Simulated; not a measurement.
MgO2: the effect of functional

The system is MgO2.

```xyz
3
Lattice="1.5940 0.9203 3.4705 -1.5940 0.9203 3.4705 0.0000 -1.8406 3.4705" Properties=species:S:1:pos:R:3 pbc="T T T"
Mg    0.0000    0.0000    0.0000
O     0.0000    0.0000    5.9472
O     0.0000    0.0000    4.4643
```

The cell comes from a database or a generator and needn't be the stable form of this composition.

The cell isn't the ideal one: volume scaled by 0.98.

Alike in all runs:

| Quantity | Value |
| --- | --- |
| Program | unnamed code |
| Task | single point |
| Potentials or basis | all-electron LAPW, scalar-relativistic |
| Basis error allowed | 0.002 eV/atom |
| k mesh | 10 × 10 × 10 |
| Occupations | fermi-dirac, width 0.05 eV |
| Spin | no spin polarisation |

```csv
functional,cutoff,gap on the mesh (eV),pressure (GPa),largest force (eV/Å)
LDA,560 eV (chosen from the basis error),2.31,-7.6,0.33
PBEsol,559 eV (chosen from the basis error),?,?,?
r2SCAN,560 eV (chosen from the basis error),3.07,-2.7,0.05
```

**Question.** What does the run with functional PBEsol give?

**Answer.** gap on the mesh 2.36 eV; pressure -2.3 GPa; largest force 0.21 eV/Å.

A k mesh can miss the band edges.

Wall times with 3 atoms in the input: LDA single point, 19 s; PBEsol single point, 20 s; r2SCAN single point, 22 s. They ran on 2 threads of Arm Neoverse V1. Each time covers all that its run computed. The hosts were shared, and the program was a development build.
